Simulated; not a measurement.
# Property card for As2Ru

The calculation used DFT r2SCAN, scalar-relativistic, plane waves, PAW.

Settings: cutoff 500 eV, Γ-centred mesh 6×6×10 on the computed 6-atom cell, Gaussian smearing of 0.02 eV; no spin polarisation.

The structure is relaxed at this level of theory with its symmetry kept. Whether it is the stable form of this composition wasn't checked.

```
As Ru
1.0
     5.43512    0.00000    0.00000
     0.00000    6.20155    0.00000
     0.00000    0.00000    3.00091
As Ru
4 2
Direct
  0.17085 0.36675 0.00000
  0.82915 0.63325 0.00000
  0.67085 0.13325 0.50000
  0.32915 0.86675 0.50000
  0.00000 0.00000 0.00000
  0.50000 0.50000 0.50000
```

Question: Formation energy from the elements' standard states (uncorrected)?

Answer: -0.449 eV/atom.

Question: Generalised Kohn–Sham band gap?

Answer: 0.57 eV, indirect from (-0.500, -0.500, 0.156) to (0.000, 0.000, 0.245).

Question: Löwdin character of the top 1 eV of the valence band?

Answer: Ru 4d 58 %, As 4p 38 %.

Question: Löwdin character of the lowest 1 eV of the conduction band?

Answer: Ru 4d 59 %, As 4p 35 %.

Question: Electron masses at the edge by Cartesian direction of the standard setting (m_e; degenerate bands sorted by energy; no spin-orbit coupling)?

Answer: x: 0.43; y: 2.5; z: 0.70.

Question: Hole masses at the edge by Cartesian direction of the standard setting (m_e; degenerate bands sorted by energy; no spin-orbit coupling)?

Answer: x: 0.26, 0.26; y: 0.29, 0.29; z: 0.31, 0.31.

Question: Bader charges (e)?

Answer: As (4 in the cell) -0.02, Ru (2 in the cell) 0.04.

Cost: 3 runs of about 6.2 core-minutes in all, on Arm Neoverse V2 (shared hosts).